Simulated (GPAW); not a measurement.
**ZrC in GPAW: the effect of target pressure**

The system is ZrC.

```
CELL_PARAMETERS angstrom
0.00000 2.36500 2.36500
2.36500 0.00000 2.36500
2.36500 2.36500 0.00000
ATOMIC_POSITIONS crystal
Zr 0.50000 0.50000 0.50000
C 0.00000 0.00000 0.00000
```

Alike in all runs:

| Quantity | Value |
| --- | --- |
| Program | GPAW 26.7.0 |
| Task | relaxation of cell and atoms |
| Functional | PBEsol |
| Potentials or basis | PAW data sets generated in the run's folder for this functional |
| Cutoff | 800 eV |
| Basis | pw |
| k mesh | 10 × 10 × 10 |
| Occupations | fermi-dirac, width 0.05 eV |
| Spin | no spin polarisation |

Each run relaxes the cell or the atoms first.

```tsv
target pressure	target pressure	relaxed volume (Å³/atom)
0 GPa	-	12.67
2 GPa	2 GPa	12.57
5 GPa	5 GPa	12.42
10 GPa	10 GPa	?
20 GPa	20 GPa	11.78
30 GPa	30 GPa	11.44
```

Problem. What does the run with target pressure 10 GPa give?

Solution. Relaxed volume 12.19 Å³/atom.

Worked out: In Murnaghan's law V^(-B') rises as a straight line in P. The other rows fit best with B' = 4.1, V0 = 12.67 Å³/atom and B0 = 236 GPa, which gives 12.19 Å³/atom at 10 GPa, against the run's 12.19.

Caveats: the real-space grid changes only in steps as the cell moves.

Run times: 6 timed runs behind this (PBEsol cell relaxation; inputs of 2 atoms) took 46 to 48 s of wall time each (median 47 s), on one thread of Intel Xeon 6975P-C (Granite Rapids). The hosts were shared with other jobs, which can slow a run.
